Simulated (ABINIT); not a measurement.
Here is an ABINIT 10.8.3 (patched build) calculation.

run.abi

```
# Datasets
ndtset 2

# Pseudopotentials
pp_dirpath "./"
pseudos "Nd.LDA_PW-JTH.xml, Sb.LDA_PW-JTH.xml"

# Structure
acell 3*1.0 Angstrom
rprim
     0.0000000000     3.1149032900     3.1149032900
     3.1149032900     0.0000000000     3.1149032900
     3.1149032900     3.1149032900     0.0000000000
ntypat 2
znucl 60 51
natom 2
typat 1 2
chkprim 0
chksymtnons 0
tolsym 1.0e-6
xred
            0.0            0.0            0.0
            1/2            1/2            1/2

# Plane-wave basis
ecut 20.0
pawecutdg 40.0
ecutsm 0.5

# k points
ngkpt 4 4 4
nshiftk 4
shiftk
     0.5000000000     0.5000000000     0.5000000000
     0.5000000000     0.0000000000     0.0000000000
     0.0000000000     0.5000000000     0.0000000000
     0.0000000000     0.0000000000     0.5000000000

# Exchange and correlation
ixc 7

# Bands and occupations
nband 27
occopt 3
tsmear 0.00183747

# Spin
nsppol 2
spinat
     0.0000000000     0.0000000000     3.0000000000
     0.0000000000     0.0000000000     0.0000000000

# SCF cycle
nstep 80

# Output
prteig 0
prtebands 0
prtwf 0
prtden 0
prtpot 0

# Dataset 1: ground state
kptopt1 1
tolvrs1 1.0e-11
prtwf1 1
tolwfr1 1.0e-14
nbdbuf1 4
nline1 6

# Dataset 2: response at q = 0 to atomic displacements
rfphon2 1
rfatpol2 1 2
rfdir2 1 1 1
getwfk2 1
kptopt2 2
nqpt2 1
qpt2 0.0 0.0 0.0
tolvrs2 1.0e-8
```

The input mrgddb.in:

```
merged_DDB
NdSb
2
runo_DS1_DDB
runo_DS2_DDB
```

Contents of anaddb.abi:

```
ddb_filepath "merged_DDB"
output_file "anaddb.abo"
outdata_prefix "ana"
asr 1
chneut 0
dipdip 0
dieflag 0
enunit 0
eivec 1
nph1l 1
qph1l 0.0 0.0 0.0 1.0
```

Potentials or basis: JTH PAW LDA v2.0.

Command:

```sh
$ abinit run.abi > log 2>&1
$ mrgddb < mrgddb.in > mrgddb.log 2>&1
$ anaddb anaddb.abi > anaddb.log 2>&1
```

Task: What does it give for the highest phonon frequency at Γ, LO-TO splitting left out?

Result: 139 cm⁻¹.

Task: What does it give for the site moments?

Result: Nd +3.10; Sb -0.09 μB.

Task: Predict the net moment.

Result: 3.06 μB per cell.

Task: Estimate the pressure.

Result: -0.4 GPa.

Phonon frequencies in cm⁻¹ (negative: imaginary):
```
              q point        frequencies
(0.000, 0.000, 0.000)  0 0 0 139 139 139
```

Caveat: the mesh is coarse for a metal's response; the magnetic or orbital state may not be the lowest. The state reached can hang on the start; a lower one may exist.

A run of the LDA phonon calculation behind this took 24 min (wall time) on one thread of Arm Neoverse V2. The host was shared with other jobs.
